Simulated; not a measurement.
# How much do the gradients of PH3O4 depend on the method?

Cell: a computed structure from the Materials Project (it need not be an observed phase), atoms as given.

Space group P2_1/c (No. 14); a = 5.8102, b = 5.1969, c = 10.8522 Å, β = 94.56°.

| site | Wyckoff | site symmetry | x | y | z |
| --- | --- | --- | --- | --- | --- |
| H1 | 4e | 1 | 0.2553 | 0.1461 | 0.9699 |
| H5 | 4e | 1 | 0.8486 | 0.4402 | 0.1675 |
| H9 | 4e | 1 | 0.4449 | 0.6391 | 0.1735 |
| P | 4e | 1 | 0.2079 | 0.3036 | 0.1576 |
| O17 | 4e | 1 | 0.3095 | 0.1270 | 0.0571 |
| O21 | 4e | 1 | 0.9397 | 0.2968 | 0.1301 |
| O25 | 4e | 1 | 0.2909 | 0.1895 | 0.2824 |
| O29 | 4e | 1 | 0.2810 | 0.5900 | 0.1419 |

One atom of each set is listed.

First run. Method: Kohn–Sham DFT, PBE, plane waves and PAW, scalar-relativistic, 420 eV cutoff, Γ-centred 4×4×2 k-points, Fermi–Dirac smearing 0.02 eV.

```json
{"site": "H1", "V_zz (10²¹ V/m²)": "3.86", "η": "0.07"}
{"site": "H5", "V_zz (10²¹ V/m²)": "2.46", "η": "0.12"}
{"site": "H9", "V_zz (10²¹ V/m²)": "2.39", "η": "0.09"}
{"site": "P", "V_zz (10²¹ V/m²)": "-2.38", "η": "0.51"}
{"site": "O17", "V_zz (10²¹ V/m²)": "14.02", "η": "0.67"}
{"site": "O21", "V_zz (10²¹ V/m²)": "12.27", "η": "0.73"}
{"site": "O25", "V_zz (10²¹ V/m²)": "8.78", "η": "0.34"}
{"site": "O29", "V_zz (10²¹ V/m²)": "12.03", "η": "0.71"}
```

Second run. The same atoms and settings, except that the functional is r2SCAN and the cutoff is 500 eV.

Question: Given the first result, estimate the second.

Answer: 

```csv
site,V_zz,η,change of V_zz
H1,3.77,0.08,-0.09
H5,2.37,0.12,-0.09
H9,2.29,0.09,-0.10
P,-2.50,0.49,-0.12
O17,14.28,0.68,+0.26
O21,12.47,0.74,+0.20
O25,8.92,0.33,+0.14
O29,12.24,0.71,+0.21
```

The largest change of V_zz is on O17, from 14.02 to 14.28. In per cent, |V_zz| changes by -4 to -2 on H, +5 on P, +2 on O (all sites that start above 0.5).

For the second run: At this cell the principal stresses reach 5 GPa in size with r2SCAN, which can matter for small gradients. The largest force is 0.5 eV/Å, so the atoms aren't at the calculated equilibrium and relaxing them would move these values.

Run times: of two timed runs behind this (inputs of 32 atoms), the shorter took 64 s of wall time and the longer 2.3 min, on one thread of Arm Neoverse V1. Launch command: `dft run input.yaml --threads 1 --pin off --max-ram 2560MiB --backend cpu --events-out ev --progress --plain --runs-dir out`. The hosts were shared, and the program was a development build.
